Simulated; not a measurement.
# Relaxing silver (fcc)

Computed with DFT, r2SCAN, plane waves (500 eV) with PAW, scalar-relativistic. (PAW data from PBE, frozen cores regenerated.)

k-point mesh 13×13×13, Fermi-Dirac smearing 0.1 eV, no spin polarisation. Cell and atoms relax.

Starting structure:

```cif
data_structure
_symmetry_space_group_name_H-M 'P 1'
_symmetry_Int_Tables_number 1
_cell_length_a 2.8894
_cell_length_b 2.8894
_cell_length_c 2.8894
_cell_angle_alpha 60.000
_cell_angle_beta 60.000
_cell_angle_gamma 60.000
_cell_volume 17.06
loop_
_atom_site_label
_atom_site_type_symbol
_atom_site_fract_x
_atom_site_fract_y
_atom_site_fract_z
_atom_site_occupancy
Ag1 Ag 0.00000 0.00000 0.00000 1
```

Task: The pressure at the start is 1.3 GPa. By how much does the volume change?

Result: From 17.06 to 17.28 Å³ per atom, 1.3 %. The final cell has a = 4.104 Å.

Task: How much energy does the relaxation gain?

Result: 0.9 meV per atom.

Path of the relaxation (the plane waves are chosen anew near the end, which can shift the energy a little):

| step | E − E(final) (meV/atom) | V (Å³/atom) | P (GPa) | max force (eV/Å) |
| --- | --- | --- | --- | --- |
| 0 | 0.89 | 17.057 | 1.34 | 0.000 |
| 1 | 0.72 | 17.439 | -0.95 | 0.000 |
| 2 | 0.13 | 17.278 | -0.03 | 0.000 |
| 3 | 0.00 | 17.278 | -0.02 | 0.000 |

The r2SCAN relaxation behind this took 15 s of wall time on one thread (processor not recorded). The program was a development build.
